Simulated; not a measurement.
# Does relaxation matter for the field gradients of Rb4CdBr6?

Start: an entry of the Crystallography Open Database (COD), atoms as given.

Space group R-3c:H (No. 167); a = 13.0330, c = 16.2680 Å, γ = 120.00°.

```
site  Wyckoff  site symmetry       x       y       z
 Rb1       6a             32  0.0000  0.0000  0.2500
 Rb3      18e             .2  0.0426  0.3333  0.5833
  Cd       6b            -3.  0.0000  0.0000  0.0000
  Br      36f              1  0.8554  0.3635  0.4325
```

One atom of each set is listed; the run and its k-mesh use a cell of 22 atoms with edges of 9.27, 9.27, 9.27 Å.

All values are calculated (DFT, PBE, plane waves and PAW, scalar-relativistic, 420 eV cutoff, Γ-centred 3×3×3 k-points, Fermi–Dirac smearing 0.02 eV), not measured.

The largest force at the start is 0.15 eV/Å. Relaxing the ions at fixed cell moves them by 0.029 Å at most (atom 22, Br) and 0.023 Å rms.

```csv
site,moved (Å),first shell before,first shell after,V_zz before (10²¹ V/m²),η before
Rb1,0.000,6 Br at 3.35 Å,6 Br at 3.36 Å,-4.68,0.00
Rb3,0.018,8 Br at 3.48–3.64 Å,8 Br at 3.48–3.63 Å,-2.51,0.07
Cd,0.000,6 Br at 2.80 Å,6 Br at 2.83 Å,-0.067,0.00
Br,0.029,1 Cd at 2.80 Å,1 Cd at 2.83 Å,14.65,0.14
```

**Question.** How do the gradients change?

**Answer.** 

```csv
site,V_zz after,η after,change of V_zz
Rb1,-4.47,0.00,+0.21
Rb3,-2.39,0.08,+0.12
Cd,-0.060,0.00,+0.01
Br,15.06,0.14,+0.41
```

The largest change of V_zz is on Br, from 14.65 to 15.06. In per cent, |V_zz| changes by -5 on Rb, +3 on Br (all sites that start above 0.5).

Without spin–orbit coupling (the program notes it for Cd and Rb) the gradients can shift by some per cent, and by up to a factor of two, as the program warns.

Of two timed runs behind this (inputs of 22 atoms), the shorter took 77 s of wall time and the longer 1.9 min, on one thread of Arm Neoverse V1. Launch command: `dft run input.yaml --threads 1 --pin off --max-ram 3072MiB --backend cpu --events-out ev --progress --plain --runs-dir out`. The hosts were shared, and the program was a development build.
